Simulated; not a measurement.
**In₂Bi as a strained film**

Level of theory: DFT PBEsol, scalar-relativistic, plane waves, PAW. Settings: 420 eV cutoff, 12×12×6 k-mesh, Gaussian smearing of 0.10 eV, no spin polarisation.

Reference structure (relaxed):

```
In Bi
1.0
     5.43430    0.00000    0.00000
    -2.71715    4.70624    0.00000
     0.00000    0.00000    6.55485
In Bi
4 2
Direct
  0.00000 0.00000 0.00000
  0.00000 0.00000 0.50000
  0.33333 0.66667 0.75000
  0.66667 0.33333 0.25000
  0.33333 0.66667 0.25000
  0.66667 0.33333 0.75000
```

The a-b plane is strained alike in both directions, as on a substrate, while c and the atoms relax within the symmetry that the strain leaves. Stress is positive in compression; energies are free energies at the smearing used, per atom. In a metal the modulus and the response of c depend on the k mesh and the smearing, and in simple metals such as Al they can be off by tens of per cent.

Spin–orbit coupling is left out, which can shift energies with elements as heavy as these.

```
strain (%) c (Å)  σ in plane (GPa)  ΔE (meV/atom)
      -4.5  6.8318              5.09          37.18
      -3.0  6.7003              3.30          15.83
      -1.5  6.6138              1.49           3.45
      +0.0  6.5549             -0.14           0.00
      +1.5  6.4474             -1.10           3.49
      +3.0  6.3491             -1.83          11.10
      +4.5  6.2829             -2.68          22.89
```

Problem. Get the biaxial modulus twice, from the stresses and from the energies of the innermost pair.

Solution. From stress: M = −Δσ/Δε = (1.49 − (-1.10)) / 0.030 = 86 GPa. Two in-plane directions each store σε/2, so the energy density is Mε²: M = (mean ΔE)/(V ε²) = 3.47 meV / (27.940 Å³ × 0.015²) × 0.16022 GPa Å³/meV = 88 GPa. The two differ by 3 %: energies of a few meV carry noise.

Problem. How well does Mε², with M from the stresses, predict the outermost points?

Solution. 30.4 meV predicted against 37.2 computed at -4.5 %; 30.4 meV predicted against 22.9 computed at +4.5 %. Compression costs more than stretching, the usual sign of bonds that stiffen as they shorten.

Problem. How does c respond, and up to what thickness can a film with 1 % or 2 % misfit stay coherent on a thick substrate?

Solution. c answers with ε_c = −0.85 ε. In an isotropic solid that ratio is 2ν/(1 − ν), so ν = r/(2 + r) = 0.30. A film of thickness h stores Mε²h per area, 8.6 mJ/m² per nm at 1 %. The Matthews–Blakeslee balance for pure edge misfit dislocations, h = b/(8πf(1 + ν)) × (ln(h/b) + 1), with b taken as the in-plane vector a = 5.43 Å, solved by iteration, gives 5.5 nm at f = 1 % and 1.9 nm at 2 %. This is an isotropic estimate in which the moduli cancel; the real Burgers vector, glide system, anisotropy and slow kinetics can shift it by a factor of a few, mostly upward.

Wall-clock times with 6 atoms in the input, where recorded: PBEsol single point, 21 s on one thread of Intel Xeon Platinum 8488C (Sapphire Rapids); PBEsol cell relaxation (6 runs), 67 s to 2.4 min each on one thread of Arm Neoverse V2. Launch command: `dft run input.yaml --threads 1 --pin off --max-ram 2560MiB --backend cpu --events-out ev --progress --plain --runs-dir out`. The times give a sense of scale, and aren't a controlled comparison. The hosts were shared, and the program was a development build.
